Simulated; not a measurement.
Starting structure of a cell relaxation (symmetry kept):

```
Nb P
1.0
     4.44542   -1.64168    0.00625
     4.44542    1.64168    0.00625
    -3.67410    0.00000    6.61512
Nb P
2 4
Cartesian
  4.5340 0.0000 5.3002
  0.6827 0.0000 1.3274
  2.0008 0.0000 5.9597
  3.2159 0.0000 0.6679
  -0.7419 0.0000 3.4811
  5.9587 0.0000 3.1466
```

Method: DFT PBEsol, scalar-relativistic, plane waves, PAW.

Plane waves to 420 eV, a k mesh through Γ of 12×12×6 on the computed 6-atom cell and Gaussian smearing (0.10 eV); no spin polarisation.

Q: What does it relax to?

A: The volume falls by 0.49 Å³/atom to 15.62 Å³/atom, and the energy falls by 7.5 meV/atom. Final structure:
```cif
data_structure
_symmetry_space_group_name_H-M 'C2/m'
_symmetry_Int_Tables_number 12
_cell_length_a 8.8183
_cell_length_b 3.2402
_cell_length_c 7.4952
_cell_angle_alpha 90.000
_cell_angle_beta 118.936
_cell_angle_gamma 90.000
_cell_volume 187.43
loop_
_atom_site_label
_atom_site_type_symbol
_atom_site_symmetry_multiplicity
_atom_site_Wyckoff_symbol
_atom_site_fract_x
_atom_site_fract_y
_atom_site_fract_z
_atom_site_occupancy
Nb1 Nb 4 i 0.34074 0.50000 0.79994 1
P1 P 4 i 0.09723 0.50000 0.89868 1
P2 P 4 i 0.13437 0.00000 0.52591 1
```

Cost: 1 run of about 1.7 core-minutes, on AMD EPYC 9R45 (Zen 5) (shared hosts).